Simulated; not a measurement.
The system is Na2Te.

```xyz
3
Lattice="0.0000 3.6570 3.6570 3.6570 0.0000 3.6570 3.6570 3.6570 0.0000" Properties=species:S:1:pos:R:3 pbc="T T T"
Te    0.0000    0.0000    0.0000
Na    5.4855    5.4855    5.4855
Na    1.8285    1.8285    1.8285
```

Base run:

| Quantity | Value |
| --- | --- |
| Program | unnamed code |
| Functional | PBE0 |
| Potentials or basis | built-in PAW |
| Cutoff | 420 eV |
| Density cutoff | 1680 eV |
| k mesh | 4 × 4 × 4 |
| Occupations | fixed |
| Spin | no spin polarisation |

Its results: band gap on the k mesh 3.48 eV, direct.

Q: The run is repeated on the same cell with these changes: functional from PBE0 to HSE06; level from pbe0 to hse06. What comes out?

A: Band gap on the k mesh 2.84 eV, direct.

Caveats: spin-orbit coupling is left out, which moves the levels of the heavy elements.

Not every run made on this cell is shown here.

Time and hardware: two timed runs behind this (inputs of 3 atoms) took 16 s of wall time each, on one NVIDIA H100 GPU, with 2 threads of AMD EPYC 7R13 (Zen 3). The hosts were shared, so the times are rough. The program was a development build.
